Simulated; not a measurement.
# Fe2N (Pbcn): which magnetic order lies lowest, part 3 of 4

Aim: at the geometry relaxed with parallel moments, start Fe2N (Pbcn) in several magnetic orders and compare their energies.

DFT PBE, scalar-relativistic, plane waves, PAW. The steps go on from the part before.

## Step 4: Antiferromagnetic, in the cell as typed

Contents of input.yaml:

```yaml
crystal:
  lattice:
    - [4.3309525612, 0.0, 0.0]
    - [0.0, 5.4584280776, 0.0]
    - [0.0, 0.0, 4.7364311972]
  atoms:
    - { symbol: Fe, position: [0.2512424477, 0.1269066059, 0.0848375881], spin: 2.5 }
    - { symbol: Fe, position: [0.7512424477, 0.3730933941, 0.9151624119], spin: 2.5 }
    - { symbol: Fe, position: [0.2487575523, 0.3730933941, 0.5848375881], spin: -2.5 }
    - { symbol: Fe, position: [0.7487575523, 0.1269066059, 0.4151624119], spin: -2.5 }
    - { symbol: Fe, position: [0.2512424477, 0.8730933941, 0.5848375881], spin: -2.5 }
    - { symbol: Fe, position: [0.7512424477, 0.6269066059, 0.4151624119], spin: -2.5 }
    - { symbol: Fe, position: [0.2487575523, 0.6269066059, 0.0848375881], spin: 2.5 }
    - { symbol: Fe, position: [0.7487575523, 0.8730933941, 0.9151624119], spin: 2.5 }
    - { symbol: "N", position: [0.5, 0.1348103767, 0.75] }
    - { symbol: "N", position: [0.0, 0.3651896233, 0.25] }
    - { symbol: "N", position: [0.5, 0.8651896233, 0.25] }
    - { symbol: "N", position: [0.0, 0.6348103767, 0.75] }
basis:
  ecutwfc: 420
  ecutrho_ratio: 4
kpoints:
  mp_grid: { grid: [8, 6, 8] }
hamiltonian:
  xc: pbe
scf:
  occupations: { method: gaussian, width: 0.05 }
  lower_state_search: "off"
output:
  forces: true
  stress: true
  eigenvalues: true
  populations: true
magnetization:
  spin_polarized: true
```

Run with:

```console
> dft run input.yaml --threads 4 --pin off --max-ram 10240MiB --backend cpu --events-out ev --progress --plain --runs-dir out
```

The program printed:

```text
Warning: RAYON_NUM_THREADS=4 ignored (pool sized by the plan → 4); use --threads N
Engine: dft, x86_64-unknown-linux-gnu
Pseudopotentials: kind: paw
Pseudopotential: Fe, paw, valence charge 16, recommended cutoff 420 eV (normal), Fe.paw
Pseudopotential: N, paw, valence charge 5, recommended cutoff 420 eV (normal), N.paw
Functional definition: PBE
  parameter kappa = 0.804
  parameter beta = 0.06672455060314922
  exchange = pbe_x(kappa = kappa, mu = beta*pi^2/3)
  correlation = pbe_c(beta = beta)
Crystal: 12 atoms, lattice volume = 111.970 Å³
Basis set: ecut = 420 eV, 2179 PW (Γ), exchange–correlation on 60×80×64 points (8 copies of the dense FFT grid, shifted against one another)
Bands: 101, of which v1, the nominal top of the filled ones, is band 74 counted from 1 (73 counted from 0)
Symmetry: 4 space group operations
Space group: P21/c (ITA 14), of the structure as read, at distance tolerance 4.8e-5 Å
Magnetic group: BNS 60.423 (UNI 521), of the structure as read, at distance tolerance 4.8e-5 Å
k-points: 130 of 384
Non-local potential: Fe, projectors of the file, l = 0: 3, l = 1: 2, l = 2: 3, l = 3: 1
Non-local potential: N, projectors of the file, l = 0: 2, l = 1: 2, l = 2: 1
PAW form: soft (Blöchl's): semilocal exchange-correlation on the pseudo side does not see the compensation charge
PAW one-centre angular grid: Fe, 590 points (default); XC on 64 Gauss nodes
PAW one-centre angular grid: N, 110 points (default); XC on 64 Gauss nodes
Initial density: superposition of atomic densities (chi_scale 0.1, normalization cell, long waves kept (reshape's long-wave potential 0.00 eV rms))
Starting moments: Σ|m| = 20 μB on 8 of 12 sites
Starting magnetic order: altermagnet, d-wave, planar spin-momentum locking; spin-degenerate planes through Γ normal to [0 0 1], [0 1 0] of the run's lattice
Initial wavefunctions: pseudopotential atomic-orbital guess
Functional: x = pbe(κ = 0.804, μ = 0.2195149727645171), c = pbe(β = 0.06672455060314922)
iter 1 solved again at ethr=1.60e-3 eV; its pass at ethr=3.10e-3 eV (dr2=2.36e0 eV) is discarded
SCF iter   1: F=—  HF=-37379.297388 eV  |F-HF|=—  |Δ(HF+E_count)|=         —  Δρ=4.89e-2 (↑4.89e-2 ↓4.89e-2)  dr2=2.35e0  dr2_m=1.52e0  M=0.000 μB ∫|m|=15.899 μB  β_m=0.30  ethr=1.60e-3  ⟨swp⟩=2.0  Hψ=113495  notcnv=0
preconditioner: auto → Kerker (q_TF=auto, 2.858 Å⁻¹)  [metal: Δε(μ)=0.002 eV  Ē_g=9.172 eV  σ=0.050 eV  W_gap=0.02  n_scr=38 (ndim 8)  ℏωp=32.2 eV  f_vac=0.000  D(μ)=18.94/eV (n_scr^D=322)]
spin=Collinear: Kerker preconditioning applied to the charge; magnetization (m = ρ↑ − ρ↓) channel mixes plain (no charge-response kernel on spin).
SCF iter   2: F=—  HF=-37379.232275 eV  |F-HF|=—  |Δ(HF+E_count)|=   6.51e-2  Δρ=3.52e-2 (↑3.52e-2 ↓3.52e-2)  dr2=5.49e-1  dr2_m=9.02e-1  M=-0.000 μB ∫|m|=15.844 μB  β_m=0.30  ethr=1.59e-3  ⟨swp⟩=2.3  Hψ=38942  notcnv=0
SCF iter   3: F=—  HF=-37379.426013 eV  |F-HF|=—  |Δ(HF+E_count)|=   1.94e-1  Δρ=2.73e-2 (↑2.73e-2 ↓2.73e-2)  dr2=2.85e-1  dr2_m=5.88e-1  M=0.000 μB ∫|m|=15.675 μB  β_m=0.30  ethr=3.71e-4  ⟨swp⟩=2.0  Hψ=31778  notcnv=0  defer=4955
SCF iter   4: F=—  HF=-37379.529078 eV  |F-HF|=—  |Δ(HF+E_count)|=   1.03e-1  Δρ=1.88e-2 (↑1.88e-2 ↓1.88e-2)  dr2=2.16e-2  dr2_m=3.49e-1  M=-0.000 μB ∫|m|=15.557 μB  β_m=0.30  ethr=1.93e-4  ⟨swp⟩=2.2  Hψ=33730  notcnv=0  defer=5034
SCF iter   5: F=—  HF=-37379.612792 eV  |F-HF|=—  |Δ(HF+E_count)|=   8.37e-2  Δρ=1.59e-2 (↑1.59e-2 ↓1.59e-2)  dr2=6.58e-3  dr2_m=2.56e-1  M=0.000 μB ∫|m|=15.369 μB  β_m=0.30  ethr=1.46e-5  ⟨swp⟩=2.0  Hψ=40704  notcnv=0  defer=5034
SCF iter   6: F=—  HF=-37379.664809 eV  |F-HF|=—  |Δ(HF+E_count)|=   5.20e-2  Δρ=1.36e-2 (↑1.35e-2 ↓1.36e-2)  dr2=1.19e-3  dr2_m=1.88e-1  M=-0.000 μB ∫|m|=15.213 μB  β_m=0.30  ethr=4.45e-6  ⟨swp⟩=2.0  Hψ=39867  notcnv=0  defer=5034
SCF iter   7: F=—  HF=-37379.696728 eV  |F-HF|=—  |Δ(HF+E_count)|=   3.19e-2  Δρ=1.17e-2 (↑1.17e-2 ↓1.15e-2)  dr2=1.63e-4  dr2_m=1.38e-1  M=0.002 μB ∫|m|=15.077 μB  β_m=0.30  ethr=8.07e-7  ⟨swp⟩=2.0  Hψ=41016  notcnv=0  defer=5034
SCF iter   8: F=—  HF=-37379.717212 eV  |F-HF|=—  |Δ(HF+E_count)|=   2.05e-2  Δρ=1.03e-2 (↑9.98e-3 ↓1.03e-2)  dr2=4.07e-4  dr2_m=1.05e-1  M=-0.006 μB ∫|m|=14.947 μB  β_m=0.30  ethr=1.10e-7  ⟨swp⟩=2.8  Hψ=41643  notcnv=0  defer=5034
SCF iter   9: F=—  HF=-37379.731022 eV  |F-HF|=—  |Δ(HF+E_count)|=   1.38e-2  Δρ=8.95e-3 (↑8.90e-3 ↓8.95e-3)  dr2=6.23e-4  dr2_m=8.16e-2  M=-0.002 μB ∫|m|=14.827 μB  β_m=0.30  ethr=1.10e-7  ⟨swp⟩=2.1  Hψ=40816  notcnv=0  defer=5034
[... 3 lines left out ...]
spin-set hold released at iteration 11 (site moments contracting): the magnetisation degrees of freedom join the quasi-Newton model from the next iteration; the mixer history was flushed
[... 1 line left out ...]
SCF iter  13: F=—  HF=-37379.773297 eV  |F-HF|=—  |Δ(HF+E_count)|=   2.06e-2  Δρ=1.20e-2 (↑1.20e-2 ↓5.16e-3)  dr2=3.04e-1  dr2_m=2.96e-2  M=0.267 μB ∫|m|=14.216 μB  β_m=0.12  ethr=1.10e-7  ⟨swp⟩=3.3  Hψ=49274  notcnv=0  defer=5040  recentre
SCF iter  14: F=—  HF=-37379.763091 eV  |F-HF|=—  |Δ(HF+E_count)|=   1.02e-2  Δρ=4.39e-3 (↑4.17e-3 ↓4.39e-3)  dr2=3.17e-4  dr2_m=1.87e-2  M=-0.005 μB ∫|m|=14.275 μB  β_m=0.38  ethr=1.10e-7  ⟨swp⟩=3.0  Hψ=53233  notcnv=0  defer=5069
SCF iter  15: F=—  HF=-37379.772066 eV  |F-HF|=—  |Δ(HF+E_count)|=   8.97e-3  Δρ=9.76e-4 (↑8.95e-4 ↓9.76e-4)  dr2=1.17e-4  dr2_m=8.33e-4  M=-0.002 μB ∫|m|=13.728 μB  β_m=0.71  ethr=1.10e-7  ⟨swp⟩=3.1  Hψ=53109  notcnv=0  defer=5103
SCF iter  16: F=—  HF=-37379.773396 eV  |F-HF|=—  |Δ(HF+E_count)|=   1.33e-3  Δρ=3.33e-4 (↑3.33e-4 ↓3.23e-4)  dr2=1.40e-4  dr2_m=6.52e-5  M=0.000 μB ∫|m|=13.545 μB  β_m=0.85  ethr=7.93e-8  ⟨swp⟩=2.8  Hψ=42854  notcnv=0  defer=5101
SCF iter  17: F=—  HF=-37379.773591 eV  |F-HF|=—  |Δ(HF+E_count)|=   1.95e-4  Δρ=3.97e-4 (↑3.84e-4 ↓3.97e-4)  dr2=4.22e-4  dr2_m=1.48e-5  M=0.000 μB ∫|m|=13.522 μB  β_m=0.67  ethr=7.93e-8  ⟨swp⟩=2.0  Hψ=39603  notcnv=0  defer=5101
SCF iter  18: F=—  HF=-37379.773532 eV  |F-HF|=—  |Δ(HF+E_count)|=   5.92e-5  Δρ=1.10e-4 (↑1.09e-4 ↓1.10e-4)  dr2=4.16e-6  dr2_m=9.05e-6  M=-0.000 μB ∫|m|=13.512 μB  β_m=0.83  ethr=7.93e-8  ⟨swp⟩=2.0  Hψ=38521  notcnv=0  defer=5101
SCF iter  19: F=—  HF=-37379.773548 eV  |F-HF|=—  |Δ(HF+E_count)|=   1.60e-5  Δρ=3.00e-5 (↑3.00e-5 ↓3.00e-5)  dr2=2.88e-7  dr2_m=6.72e-7  M=-0.000 μB ∫|m|=13.511 μB  β_m=0.92  ethr=2.81e-9  ⟨swp⟩=2.0  Hψ=42751  notcnv=0  defer=5057
SCF iter  20: F=—  HF=-37379.773550 eV  |F-HF|=—  |Δ(HF+E_count)|=   1.94e-6  Δρ=1.42e-5 (↑1.42e-5 ↓1.40e-5)  dr2=2.21e-7  dr2_m=9.28e-8  M=-0.000 μB ∫|m|=13.509 μB  β_m=0.95  ethr=1.94e-10  ⟨swp⟩=2.0  Hψ=40759  notcnv=0  defer=5057
SCF iter  21: F=—  HF=-37379.773551 eV  |F-HF|=—  |Δ(HF+E_count)|=   5.36e-7  Δρ=5.93e-5 (↑5.55e-5 ↓5.93e-5)  dr2=1.45e-5  dr2_m=6.12e-7  M=-0.002 μB ∫|m|=13.510 μB  β_m=0.59  ethr=1.49e-10  ⟨swp⟩=2.0  Hψ=40120  notcnv=0  defer=5057  recentre
SCF iter  22: F=-37379.773550 eV  HF=-37379.773550 eV  |F-HF|=1.29e-8  |Δ(HF+E_count)|=   4.20e-7  Δρ=5.06e-6 (↑5.06e-6 ↓4.47e-6)  dr2=3.59e-8  dr2_m=1.30e-8  M=-0.000 μB ∫|m|=13.510 μB  ethr=6.76e-11  ⟨swp⟩=7.8  Hψ=127587  notcnv=0
SCF 1 converged in 22 iterations: F = -37379.773550 eV  dr2 = 3.59e-8
SCF converged after 22 iterations
Magnetization: -0.0000 μB (74.0000 up, 74.0000 down)
Absolute magnetization: 13.5081 μB (∫|ρ↑−ρ↓|, with the PAW one-centre terms)
Spin contamination: 5.3707 ħ² per cell (⟨S²⟩ above its minimum at these occupations)
Per-site moments (μB) at R_I (Å): [(1.4622247371963777, 0.7703550012084419), (1.4622247371963788, 0.770355001208442), (-1.4622303245065524, 0.7703550012084419), (-1.4622303245065533, 0.7703550012084419), (-1.462230324506553, 0.7703550012084421), (-1.4622303245065522, 0.7703550012084419), (1.4622247371963786, 0.7703550012084419), (1.4622247371963788, 0.7703550012084422), (-5.380350776175413e-7, 0.7703550012084419), (-5.380350772737928e-7, 0.7703550012084419), (-5.380350774841686e-7, 0.7703550012084419), (-5.380350773554319e-7, 0.7703550012084421)]
Free energy (F): -37379.773550 eV
Harris-Foulkes:  -37379.773550 eV  (|F-HF|=1.29e-8)
Internal energy: -37379.750988 eV  (E = F + TS)
E sigma→0 (E₀):  -37379.762269 eV
Entropy (-TS):   -0.022562 eV (-1.880 meV/atom)
Fermi energy:    18.467373 eV
--- Per-component energies (eV) ---
  E_band       = -1634.610738
  E_kinetic    = 3342.137364
  E_local      = -17836.316684  (includes V_loc(G=0)·N_el)
  E_nonlocal   = 1932.754924
  E_hartree    = 7453.364480
  E_xc         = -1185.164272
  E_vxc        = -1523.089291  (∫ρ·V_xc dr)
  E_paw        = -11434.359221  (= ΣΔE_a)
  E_vpaw       = -2456.840920  (= ΣTr[D̂ρ^β])
  E_aug_tail   = 0.007964  (compensation charges beyond the density's cutoff)
  E_ewald      = -19652.175545
  E_smearing   = -0.022562  (= −TS)
  E_closure    = -0.000000  (closes the sum)
  Σ components = -37379.773550   (vs F -37379.773550, Δ=0.00e0)
--- Forces (eV/Å), atoms counted from 1 ---
  atom   1  Fe     0.03234870    -0.43264051    -0.22165177
  atom   2  Fe     0.03234870     0.43264051     0.22165177
  atom   3  Fe    -0.03233820     0.43263133    -0.22169924
  atom   4  Fe    -0.03233820    -0.43263133     0.22169924
  atom   5  Fe     0.03233820     0.43263133    -0.22169924
  atom   6  Fe     0.03233820    -0.43263133     0.22169924
  atom   7  Fe    -0.03234870    -0.43264051    -0.22165177
  atom   8  Fe    -0.03234870     0.43264051     0.22165177
  atom   9  N      0.00001863    -0.03972502     0.00007040
  atom  10  N      0.00001863     0.03972502    -0.00007040
  atom  11  N     -0.00001863     0.03972502    -0.00007040
  atom  12  N     -0.00001863    -0.03972502     0.00007040
  max |Σ_I F_I| component: 4.86e-17 eV/Å
--- Stress (GPa, compression-positive) ---
        1.996012       0.000000       0.000000
        0.000000       2.672784      -0.000059
        0.000000      -0.000048       1.499362
  P = ⅓ Tr σ = 2.0561 GPa (20.561 kbar)
--- Band table (eV; the first three rows and the last of 260) ---
  k-point 0 ↑: bands = ["-69.7973", "-69.7765", "-69.7751", "-69.7734", "-67.9406", "-67.9186", "-67.9171", "-67.9153", "-36.1546", "-36.0602", "-36.0572", "-36.0439", "-35.8914", "-35.8538", "-35.8451", "-35.8283", "-35.7281", "-35.6630", "-35.6533", "-35.6437", "-34.4229", "-34.3204", "-34.3123", "-34.3084", "-34.1166", "-34.0748", "-34.0729", "-34.0582", "-33.8175", "-33.7306", "-33.7186", "-33.7167", "0.3833", "1.9033", "1.9185", "2.0078", "9.6583", "10.1956", "10.2697", "11.0791", "11.3041", "11.6943", "11.7875", "12.1699", "12.2589", "12.3183", "12.4184", "12.7819", "13.3744", "14.4928", "14.8390", "14.9681", "15.2347", "15.3904", "15.4848", "15.4894", "16.0986", "16.1658", "16.4087", "16.4339", "16.5123", "16.5856", "16.6995", "16.7852", "17.1035", "17.1755", "17.3814", "17.4847", "17.6598", "17.7153", "17.9189", "18.2441", "18.4020", "18.4242", "18.7180", "18.9174", "18.9323", "18.9784", "19.5155", "19.5273", "19.5454", "19.6536", "19.8743", "20.0752", "20.1918", "20.4167", "20.6980", "20.7087", "21.0750", "21.6574", "23.4736", "24.1782", "25.0976", "26.4592", "27.1576", "27.6619", "27.6745", "28.1963", "28.5439", "28.7271", "29.3407"]
[... 3 lines left out ...]
--- Löwdin populations: 12 sites ---
  site symbol       q [e]    m [muB]
     0     Fe     15.5185     1.6136
     1     Fe     15.5185     1.6136
     2     Fe     15.5185    -1.6136
     3     Fe     15.5185    -1.6136
     4     Fe     15.5185    -1.6136
     5     Fe     15.5185    -1.6136
     6     Fe     15.5185     1.6136
     7     Fe     15.5185     1.6136
     8      N      5.6303    -0.0000
     9      N      5.6303    -0.0000
    10      N      5.6303    -0.0000
    11      N      5.6303    -0.0000
  spilling = 0.008990 (of n_electrons = 148.000000)
```

It took 4.4 min on 4 threads of Intel Xeon at 2.50GHz (Skylake/Cascade Lake), shared host; peak memory 2.1 GiB.

Result: volume 9.331 Å³/atom, pressure 2.06 GPa, metallic, moments in the atoms' spheres Fe 1.46, -1.46 μB.

In this order, neighbours among magnetic atoms: 6 of 12 parallel, 0 of 6 parallel (shell by shell, nearest first).

(Continued in part 4 of 4.)
